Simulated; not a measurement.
# NbB2: strong compression

Aim: compress NbB2 step by step, far beyond the usual range, and follow pressure and electronic structure. Methods of the runs shown: LAPW and crystal datasets. Companion runs by PAW are cited. Its runs: the reference run (LAPW); volume scaled by 0.85 (LAPW); volume scaled by 0.6 (LAPW); volume scaled by 0.4 (LAPW and crystal datasets).

Method: DFT PBE, with the methods named in each step.

1 further run of the same task is left out (it didn't finish).

## (1) The starting structure

Symmetry: P6/mmm, No. 191, hexagonal system. The conventional cell has a = 3.111 Å, b = 3.111 Å, c = 3.345 Å, α = 90.00°, β = 90.00°, γ = 120.00°. Around Nb (site symmetry 6/mmm) lie 12 B at 2.45 Å. Around B (site symmetry -6m2) lie 3 B at 1.80 Å and 6 Nb at 2.45 Å.

As a file:

```xyz
3
Lattice="3.1111 0.0000 0.0000 -1.5555 2.6943 0.0000 0.0000 0.0000 3.3452" Properties=species:S:1:pos:R:3 pbc="T T T"
Nb    0.0000    0.0000    0.0000
B     0.0000    1.7962    1.6726
B     1.5555    0.8981    1.6726
```

Whether this phase is the stable one at these pressures isn't tested.

Atoms are numbered in the order of the input: Nb1, B2, B3.

## (2) The reference volume, LAPW

Contents of input.yaml:

```yaml
crystal:
  lattice:
    - [3.1110939549, 0.0, 0.0]
    - [-1.5555469774, 2.6942863985, 0.0]
    - [0.0, 0.0, 3.34520631]
  atoms:
    - { symbol: Nb, position: [0.0, 0.0, 0.0] }
    - { symbol: B, position: [0.3333333333, 0.6666666667, 0.5] }
    - { symbol: B, position: [0.6666666667, 0.3333333333, 0.5] }
kpoints:
  mp_grid: { grid: [13, 13, 11] }
  band_path:
    path:
      - [0.0, 0.0, 0.0]
      - [0.5, 0.0, 0.0]
      - [0.3333333333, 0.3333333333, 0.0]
      - [0.0, 0.0, 0.0]
      - [0.0, 0.0, 0.5]
      - [0.5, 0.0, 0.5]
      - [0.3333333333, 0.3333333333, 0.5]
      - [0.0, 0.0, 0.5]
      - [0.5, 0.0, 0.5]
    npoints: 14
scf:
  occupations: { method: fermi_dirac, width: 0.05 }
hamiltonian:
  xc: pbe
  pseudopotentials: { kind: all_electron, lapw: { basis_error: 0.001 } }
output:
  forces: true
  stress: true
  eigenvalues: true
  populations: true
```

On the command line:

```bash
dft run input.yaml --threads 1 --pin off --max-ram 3072MiB --backend cpu --events-out ev --progress --plain --runs-dir out
```

What it wrote:

```text
Nb: projections on atomic orbitals take those of the free atom 1s2 2s2 2p6 3s2 3p6 3d10 4s2 4p6 4d4 5s1, of charge +0.00 (hamiltonian.pseudopotentials.projection_atoms)
B: projections on atomic orbitals take those of the free atom 1s2 2s2 2p1, of charge +0.00 (hamiltonian.pseudopotentials.projection_atoms)
LAPW: plane waves up to 8.775 Å⁻¹, error target 1.0e-3 eV per atom; small_component_spin mean_spin; B in spheres of 0.898 Å, 5 of its electrons in bands, Dirac shells []; Nb in spheres of 1.243 Å, 31 of its electrons in bands, Dirac shells []
Engine: dft
Pseudopotentials: kind: all_electron
Pseudopotential: Nb, LAPW, valence charge 31, Koelling and Harmon's equation, gaussian nucleus
Pseudopotential: B, LAPW, valence charge 5, Koelling and Harmon's equation, gaussian nucleus
Functional definition: PBE
  parameter kappa = 0.804
  parameter beta = 0.06672455060314922
  exchange = pbe_x(kappa = kappa, mu = beta*pi^2/3)
  correlation = pbe_c(beta = beta)
Crystal: 3 atoms, lattice volume = 28.040 Å³
Basis set: ecut = 293.34058074534187 eV, 327 PW (Γ), exchange–correlation at level 2
Bands: 25, of which v1, the nominal top of the filled ones, is band 21 counted from 1 (20 counted from 0)
Symmetry: 24 space group operations
Space group: P6/mmm (ITA 191), of the structure as read, at distance tolerance 3.0e-5 Å
k-points: 126 of 1859
Non-local potential: Nb, projectors of the file, none
Non-local potential: B, projectors of the file, none
Initial density: superposition of atomic densities (chi_scale 0.1, normalization cell, long waves kept (reshape's long-wave potential 0.00 eV rms))
Initial wavefunctions: plane waves of lowest kinetic energy (no species holds an atomic orbital)
Functional: x = pbe(κ = 0.804, μ = 0.2195149727645171), c = pbe(β = 0.06672455060314922)
iter 1 solved again at ethr=2.25e-2 eV; its pass at ethr=1.00e-1 eV (dr2=9.23e0 eV) is discarded
SCF iter   1: F=—  HF=-105303.569864 eV  |F-HF|=—  |Δ(HF+E_count)|=         —  Δρ=1.31e-1  dr2=9.23e0  ethr=2.25e-2  ⟨swp⟩=2.0  Hψ=20730  notcnv=0
preconditioner: auto → none  [metal: Δε(μ)=0.044 eV  Ē_g=10.573 eV  σ=0.050 eV  W_gap=0.21  n_scr=8 (ndim 8)  ℏωp=23.3 eV  f_vac=0.000  D(μ)=1.00/eV (n_scr^D=8)  sad-step TF]
SCF iter   2: F=—  HF=-105300.562902 eV  |F-HF|=—  |Δ(HF+E_count)|=    3.01e0  Δρ=4.71e-2  dr2=1.19e0  ethr=2.25e-2  ⟨swp⟩=2.2  Hψ=8102  notcnv=0
iter 3 solved again at ethr=1.51e-4 eV; its pass at ethr=2.90e-3 eV (dr2=6.18e-2 eV) is discarded
SCF iter   3: F=—  HF=-105300.335872 eV  |F-HF|=—  |Δ(HF+E_count)|=         —  Δρ=1.33e-2  dr2=6.20e-2  ethr=1.51e-4  ⟨swp⟩=2.0  Hψ=16575  notcnv=0
the basis was enlarged: its passes take 24.0 KiB over the memory plan, 1 of 1 planned eigensolver slots
SCF iter   4: F=—  HF=-105300.301061 eV  |F-HF|=—  |Δ(HF+E_count)|=   3.48e-2  Δρ=4.37e-3  dr2=2.77e-3  ethr=1.51e-4  ⟨swp⟩=3.0  Hψ=9660  notcnv=0
SCF iter   5: F=—  HF=-105300.296782 eV  |F-HF|=—  |Δ(HF+E_count)|=   4.28e-3  Δρ=1.45e-3  dr2=3.79e-4  ethr=6.76e-6  ⟨swp⟩=2.9  Hψ=9294  notcnv=0
SCF iter   6: F=—  HF=-105300.296766 eV  |F-HF|=—  |Δ(HF+E_count)|=   1.57e-5  Δρ=1.68e-4  dr2=7.33e-6  ethr=9.24e-7  ⟨swp⟩=2.0  Hψ=8933  notcnv=0
SCF iter   7: F=—  HF=-105300.296756 eV  |F-HF|=—  |Δ(HF+E_count)|=   1.05e-5  Δρ=2.39e-5  dr2=2.22e-7  ethr=1.79e-8  ⟨swp⟩=3.0  Hψ=9191  notcnv=0
SCF iter   8: F=-105300.296756 eV  HF=-105300.296756 eV  |F-HF|=1.18e-8  |Δ(HF+E_count)|=   1.07e-7  Δρ=5.24e-6  dr2=1.03e-8  ethr=5.42e-10  ⟨swp⟩=3.0  Hψ=9214  notcnv=0
SCF 1 converged in 8 iterations: F = -105300.296756 eV  dr2 = 1.03e-8
NSCF: frozen V_eff on 113 k-points
SCF converged after 8 iterations
Free energy (F): -105300.296756 eV
Harris-Foulkes:  -105300.296756 eV  (|F-HF|=1.18e-8)
Internal energy: -105300.288891 eV  (E = F + TS)
E sigma→0 (E₀):  -105300.292823 eV
Entropy (-TS):   -0.007865 eV (-2.622 meV/atom)
Fermi energy:    19.754173 eV
--- Per-component energies (eV) ---
  E_band       = -5128.406077
  E_kinetic    = 108887.363434
  E_xc         = -3464.234536
  E_electrostatic = -210723.417789  (all electrons and nuclei)
  E_smearing   = -0.007865  (= −TS)
  E_closure    = 0.000000  (closes the sum)
  E_atoms      = -105274.522247  (free atoms, spherical and without spin; not in F)
  Σ components = -105300.296756   (vs F -105300.296756, Δ=0.00e0)
  Basis errors (estimates in eV, not in F): energy 5.1e-4 per atom: plane waves 4.4e-4 (2.4e-4 summed), levels above the bands 2.1e-40, relativity 2.3e-8, radial functions 7.1e-5, core shells 2.7e-11; eigenvalues (radial functions only) 3.4e-6; not estimated: angular momenta, meshes, grids; target (lapw.basis_error) 1.0e-3; muffin-tin radii B 0.898 Å, Nb 1.243 Å
--- Forces (eV/Å), atoms counted from 1 ---
  atom   1  Nb     0.00000000    -0.00000000     0.00000000
  atom   2  B     -0.00000000     0.00000000    -0.00000000
  atom   3  B      0.00000000    -0.00000000     0.00000000
  max |Σ_I F_I| component: 9.25e-18 eV/Å
--- Stress (GPa, compression-positive) ---
       -1.447368       0.000000      -0.000000
        0.000000      -1.447368      -0.000000
        0.000000      -0.000000      -2.606636
  P = ⅓ Tr σ = -1.8338 GPa (-18.338 kbar)
--- Band table (eV; the first three rows and the last of 126) ---
  k-point 0: bands = ["-416.3466", "-324.2432", "-324.2219", "-324.2219", "-173.8224", "-173.8164", "-173.8164", "-173.8010", "-173.8010", "-154.4845", "-154.4725", "-36.0181", "-12.2029", "-11.7618", "-11.7618", "5.5428", "15.5319", "15.5319", "15.5449", "16.5520", "20.9734", "20.9734", "22.7653", "22.7653", "24.0270"]
  k-point 1: bands = ["-416.3466", "-324.2432", "-324.2219", "-324.2219", "-173.8224", "-173.8164", "-173.8164", "-173.8010", "-173.8010", "-154.4845", "-154.4725", "-36.0165", "-12.2299", "-11.7597", "-11.7597", "5.6712", "14.9571", "15.6224", "15.6224", "17.0725", "20.4958", "20.4958", "22.4859", "22.4859", "24.0739"]
  k-point 2: bands = ["-416.3466", "-324.2432", "-324.2219", "-324.2219", "-173.8224", "-173.8164", "-173.8164", "-173.8010", "-173.8010", "-154.4845", "-154.4725", "-36.0122", "-12.3017", "-11.7541", "-11.7541", "6.0379", "13.9794", "15.8923", "15.8923", "17.8958", "19.6534", "19.6534", "21.7551", "21.7551", "24.0678"]
  k-point 125: bands = ["-416.3466", "-324.2432", "-324.2219", "-324.2219", "-173.8224", "-173.8164", "-173.8164", "-173.8010", "-173.8010", "-154.4791", "-154.4779", "-35.9050", "-12.3400", "-12.2610", "-12.1577", "9.3482", "10.0787", "13.5372", "15.4068", "15.5145", "21.8451", "23.8794", "23.8944", "24.6360", "25.1716"]
--- Löwdin populations: 3 sites ---
  site symbol       q [e]
     0     Nb     40.3668
     1      B      5.2995
     2      B      5.2995
  spilling = 0.000670 (of n_electrons = 51.000000)
```

Wall time 37 s (1 thread of Arm Neoverse V1, shared host); peak memory 0.43 GiB.

Result: pressure -1.83 GPa; no gap.

Levels at the path's labelled points, in eV from the Fermi level:

| point | band 17 | band 18 | band 19 | band 20 | band 21 | band 22 | band 23 |
| --- | --- | --- | --- | --- | --- | --- | --- |
| Γ | -4.22 | -4.22 | -4.21 | -3.20 | 1.22 | 1.22 | 3.01 |
| M | -9.80 | -5.17 | -4.37 | -4.21 | 0.31 | 1.68 | 2.54 |
| K | -9.11 | -8.40 | -3.75 | -3.75 | 0.03 | 0.03 | 1.11 |
| Γ | -4.22 | -4.22 | -4.21 | -3.20 | 1.22 | 1.22 | 3.01 |
| A | -8.51 | -1.94 | -1.94 | -1.69 | -1.69 | -1.14 | -1.14 |
| L | -8.17 | -6.15 | -5.71 | -3.42 | 2.03 | 2.89 | 3.49 |
| H | -10.08 | -6.17 | -4.27 | -4.27 | 2.13 | 4.45 | 4.45 |
| A | -8.51 | -1.94 | -1.94 | -1.69 | -1.69 | -1.14 | -1.14 |
| L | -8.17 | -6.15 | -5.71 | -3.42 | 2.03 | 2.89 | 3.49 |

## (3) Volume scaled by 0.85, LAPW

Changes to input.yaml since step 2:

```diff
@@ -2,5 +2,5 @@
   lattice:
-    - [3.1110939549, 0.0, 0.0]
-    - [-1.5555469774, 2.6942863985, 0.0]
-    - [0.0, 0.0, 3.34520631]
+    - [2.9470404864, 0.0, 0.0]
+    - [-1.4735202432, 2.5522119272, 0.0]
+    - [0.0, 0.0, 3.1688076843]
   atoms:
@@ -22,3 +22,3 @@
       - [0.5, 0.0, 0.5]
-    npoints: 14
+    npoints: 6
 scf:
```

On the command line:

```bash
dft run input.yaml --threads 1 --pin off --max-ram 3072MiB --backend cpu --events-out ev --progress --plain --runs-dir out
```

What it wrote, shortened:

```text
Nb: projections on atomic orbitals take those of the free atom 1s2 2s2 2p6 3s2 3p6 3d10 4s2 4p6 4d4 5s1, of charge +0.00 (hamiltonian.pseudopotentials.projection_atoms)
B: projections on atomic orbitals take those of the free atom 1s2 2s2 2p1, of charge +0.00 (hamiltonian.pseudopotentials.projection_atoms)
LAPW: plane waves up to 9.286 Å⁻¹, error target 1.0e-3 eV per atom; small_component_spin mean_spin; B in spheres of 0.851 Å, 5 of its electrons in bands, Dirac shells []; Nb in spheres of 1.172 Å, 31 of its electrons in bands, Dirac shells []
[...]
Pseudopotentials: kind: all_electron
Pseudopotential: Nb, LAPW, valence charge 31, Koelling and Harmon's equation, gaussian nucleus
Pseudopotential: B, LAPW, valence charge 5, Koelling and Harmon's equation, gaussian nucleus
Functional definition: PBE
[...]
Crystal: 3 atoms, lattice volume = 23.834 Å³
[...]
NSCF: frozen V_eff on 49 k-points
SCF converged after 8 iterations
Free energy (F): -105299.622752 eV
[...]
E sigma→0 (E₀):  -105299.619367 eV
Entropy (-TS):   -0.006769 eV (-2.256 meV/atom)
Fermi energy:    23.400652 eV
[...]
--- Forces (eV/Å), atoms counted from 1 ---
  atom   1  Nb     0.00000000    -0.00000000     0.00000000
  atom   2  B      0.00000000    -0.00000000     0.00000000
  atom   3  B     -0.00000000     0.00000000     0.00000000
[...]
--- Stress (GPa, compression-positive) ---
       63.359503      -0.000000       0.000000
       -0.000000      63.359503       0.000000
        0.000000       0.000000      56.688344
  P = ⅓ Tr σ = 61.1358 GPa (611.358 kbar)
--- Band table (eV; the first three rows and the last of 126) ---
[... band rows left out ...]
[...]
--- Löwdin populations: 3 sites ---
  site symbol       q [e]
     0     Nb     40.4269
     1      B      5.2680
     2      B      5.2680
  spilling = 0.000729 (of n_electrons = 51.000000)
```

It took 32 s on 1 thread of Arm Neoverse V1, shared host; peak memory 0.44 GiB.

This run gives: pressure 61.14 GPa; no gap.

## (4) Volume scaled by 0.6, LAPW

Changes to input.yaml since step 3:

```diff
@@ -2,5 +2,5 @@
   lattice:
-    - [2.9470404864, 0.0, 0.0]
-    - [-1.4735202432, 2.5522119272, 0.0]
-    - [0.0, 0.0, 3.1688076843]
+    - [2.6239982664, 0.0, 0.0]
+    - [-1.3119991332, 2.2724491582, 0.0]
+    - [0.0, 0.0, 2.821456274]
   atoms:
```

On the command line:

```bash
dft run input.yaml --threads 1 --pin off --max-ram 3072MiB --backend cpu --events-out ev --progress --plain --runs-dir out
```

What it wrote, shortened:

```text
Nb: projections on atomic orbitals take those of the free atom 1s2 2s2 2p6 3s2 3p6 3d10 4s2 4p6 4d4 5s1, of charge +0.00 (hamiltonian.pseudopotentials.projection_atoms)
B: projections on atomic orbitals take those of the free atom 1s2 2s2 2p1, of charge +0.00 (hamiltonian.pseudopotentials.projection_atoms)
LAPW: plane waves up to 10.549 Å⁻¹, error target 1.0e-3 eV per atom; small_component_spin mean_spin; B in spheres of 0.757 Å, 5 of its electrons in bands, Dirac shells []; Nb in spheres of 1.029 Å, 31 of its electrons in bands, Dirac shells []
[...]
Pseudopotentials: kind: all_electron
Pseudopotential: Nb, LAPW, valence charge 31, Koelling and Harmon's equation, gaussian nucleus
Pseudopotential: B, LAPW, valence charge 5, Koelling and Harmon's equation, gaussian nucleus
Functional definition: PBE
[...]
Crystal: 3 atoms, lattice volume = 16.824 Å³
[...]
NSCF: frozen V_eff on 49 k-points
SCF converged after 7 iterations
Free energy (F): -105291.455180 eV
[...]
E sigma→0 (E₀):  -105291.452803 eV
Entropy (-TS):   -0.004754 eV (-1.585 meV/atom)
Fermi energy:    32.845975 eV
[...]
--- Forces (eV/Å), atoms counted from 1 ---
  atom   1  Nb    -0.00000000    -0.00000000     0.00000000
  atom   2  B     -0.00000000     0.00000000     0.00000000
  atom   3  B      0.00000000    -0.00000000     0.00000000
[...]
--- Stress (GPa, compression-positive) ---
      392.753813       0.000000      -0.000000
        0.000000     392.753813      -0.000000
       -0.000000      -0.000000     378.699719
  P = ⅓ Tr σ = 388.0691 GPa (3880.691 kbar)
--- Band table (eV; the first three rows and the last of 126) ---
[... band rows left out ...]
[...]
--- Löwdin populations: 3 sites ---
  site symbol       q [e]
     0     Nb     40.5964
     1      B      5.1750
     2      B      5.1750
  spilling = 0.001051 (of n_electrons = 51.000000)
```

Wall time 32 s (1 thread of Arm Neoverse V1, shared host); peak memory 0.45 GiB.

Result: pressure 388.07 GPa; no gap.

## (5) Volume scaled by 0.4, LAPW

Changes to input.yaml since step 4:

```diff
@@ -2,5 +2,5 @@
   lattice:
-    - [2.6239982664, 0.0, 0.0]
-    - [-1.3119991332, 2.2724491582, 0.0]
-    - [0.0, 0.0, 2.821456274]
+    - [2.292273625, 0.0, 0.0]
+    - [-1.1461368125, 1.9851671917, 0.0]
+    - [0.0, 0.0, 2.4647690831]
   atoms:
```

On the command line:

```bash
dft run input.yaml --threads 1 --pin off --max-ram 3072MiB --backend cpu --events-out ev --progress --plain --runs-dir out
```

What it wrote, shortened:

```text
Nb: projections on atomic orbitals take those of the free atom 1s2 2s2 2p6 3s2 3p6 3d10 4s2 4p6 4d4 5s1, of charge +0.00 (hamiltonian.pseudopotentials.projection_atoms)
B: projections on atomic orbitals take those of the free atom 1s2 2s2 2p1, of charge +0.00 (hamiltonian.pseudopotentials.projection_atoms)
LAPW: plane waves up to 12.306 Å⁻¹, error target 1.0e-3 eV per atom; small_component_spin mean_spin; B in spheres of 0.662 Å, 5 of its electrons in bands, Dirac shells []; Nb in spheres of 0.899 Å, 31 of its electrons in bands, Dirac shells []
[...]
Pseudopotentials: kind: all_electron
Pseudopotential: Nb, LAPW, valence charge 31, Koelling and Harmon's equation, gaussian nucleus
Pseudopotential: B, LAPW, valence charge 5, Koelling and Harmon's equation, gaussian nucleus
Functional definition: PBE
[...]
Crystal: 3 atoms, lattice volume = 11.216 Å³
[...]
NSCF: frozen V_eff on 49 k-points
SCF converged after 7 iterations
Free energy (F): -105263.325312 eV
[...]
E sigma→0 (E₀):  -105263.322998 eV
Entropy (-TS):   -0.004628 eV (-1.543 meV/atom)
Fermi energy:    47.901201 eV
[...]
--- Forces (eV/Å), atoms counted from 1 ---
  atom   1  Nb     0.00000000    -0.00000000     0.00000000
  atom   2  B     -0.00000000     0.00000000    -0.00000000
  atom   3  B      0.00000000    -0.00000000     0.00000000
[...]
--- Stress (GPa, compression-positive) ---
     1451.922867       0.000000      -0.000000
        0.000000    1451.922867      -0.000000
       -0.000000      -0.000000    1485.897242
  P = ⅓ Tr σ = 1463.2477 GPa (14632.477 kbar)
--- Band table (eV; the first three rows and the last of 126) ---
[... band rows left out ...]
[...]
--- Löwdin populations: 3 sites ---
  site symbol       q [e]
     0     Nb     40.8779
     1      B      5.0086
     2      B      5.0086
  spilling = 0.002058 (of n_electrons = 51.000000)
```

Wall time 37 s (1 thread of Arm Neoverse V1, shared host); peak memory 0.49 GiB.

In short: pressure 1463.25 GPa; no gap.

Levels at the path's labelled points, in eV from the Fermi level:

| point | band 17 | band 18 | band 19 | band 20 | band 21 | band 22 | band 23 |
| --- | --- | --- | --- | --- | --- | --- | --- |
| Γ | -9.90 | -9.90 | -9.59 | -1.31 | 4.68 | 4.68 | 6.63 |
| M | -12.43 | -11.59 | -7.63 | -5.83 | 1.24 | 2.08 | 8.38 |
| K | -9.50 | -9.50 | -7.99 | -7.99 | -0.92 | -0.92 | 2.31 |
| Γ | -9.90 | -9.90 | -9.59 | -1.31 | 4.68 | 4.68 | 6.63 |
| A | -6.80 | -4.92 | -4.92 | -4.43 | -4.43 | -3.58 | -3.58 |
| L | -13.51 | -12.79 | -6.86 | 2.74 | 7.60 | 8.03 | 9.99 |
| H | -18.01 | -4.94 | -4.23 | -4.23 | 7.09 | 14.56 | 14.56 |
| A | -6.80 | -4.92 | -4.92 | -4.43 | -4.43 | -3.58 | -3.58 |
| L | -13.51 | -12.79 | -6.86 | 2.74 | 7.60 | 8.03 | 9.99 |

(Part 1 of 2 ends here.)
